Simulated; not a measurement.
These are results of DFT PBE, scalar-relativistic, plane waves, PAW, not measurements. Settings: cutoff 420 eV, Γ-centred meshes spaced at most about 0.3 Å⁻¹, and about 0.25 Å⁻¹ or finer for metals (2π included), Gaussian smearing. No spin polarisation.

These are static total energies at zero pressure.

Two relaxed structures of Ge2Mo:

A.

```
Ge Mo
1.0
     6.40106    0.00000    0.00000
     0.00000    3.47740    0.00000
     0.00000    0.00000    8.63812
Ge Mo
8 4
Cartesian
  5.5306 0.8693 0.3535
  4.0710 2.6080 4.6726
  2.3300 0.8693 3.9656
  0.8705 2.6080 8.2846
  6.0091 0.8693 5.4657
  3.5925 2.6080 1.1467
  2.8086 0.8693 7.4914
  0.3920 2.6080 3.1724
  1.5966 0.8693 1.4779
  1.6039 2.6080 5.7970
  4.7971 0.8693 2.8411
  4.8045 2.6080 7.1602
```

B.

```
Ge Mo
1.0
     4.42597    0.00000    0.00000
     0.00000    4.42597    0.00000
     0.00000    0.00000    5.47518
Ge Mo
4 2
Direct
  0.50000 0.50000 0.72936
  0.00000 0.00000 0.72936
  0.00000 0.00000 0.27064
  0.50000 0.50000 0.27064
  0.50000 0.00000 0.97620
  0.00000 0.50000 0.02380
```

Question: Which form is favoured at zero pressure, and by what margin per atom?

Answer: A is lower, by 229 meV/atom. A has space group Pnma (No. 62), 16.0 Å³/atom and no gap on its mesh; B has space group P4/nmm (No. 129), 17.9 Å³/atom and no gap. Counting Ge atoms around Mo (those within 1.25 times the shortest such distance or 1.15 times the sum of covalent radii), A has Mo 9 and B has Mo 8. A holds Ge–Ge chains (shortest 2.56 Å); B holds Ge–Ge pairs (shortest 2.51 Å). The denser one is the lower, and pressure would at first widen the difference. In A, Ge on its first site is surrounded by 2 Ge at 2.56 Å, 4 Mo at 2.59–2.71 Å, 2 Ge at 2.72 Å and 1 Ge at 3.11 Å; Ge on its second site has 4 Mo at 2.67–2.71 Å, 2 Ge at 2.72 Å, 1 Mo at 2.89 Å and 3 Ge at 2.98–3.11 Å; Mo has 8 Ge at 2.59–2.71 Å and 1 Ge at 2.89 Å. In B, Ge is surrounded by 1 Ge at 2.51 Å, 4 Mo at 2.59–2.74 Å, 1 Ge at 2.96 Å and 4 Ge at 3.13 Å; Mo has 8 Ge at 2.59–2.74 Å and 4 Mo at 3.14 Å. Origin: A, reached from a cell as deposited in COD, among other starts; B, invented.

Cells relaxed within their symmetry can be saddle points.
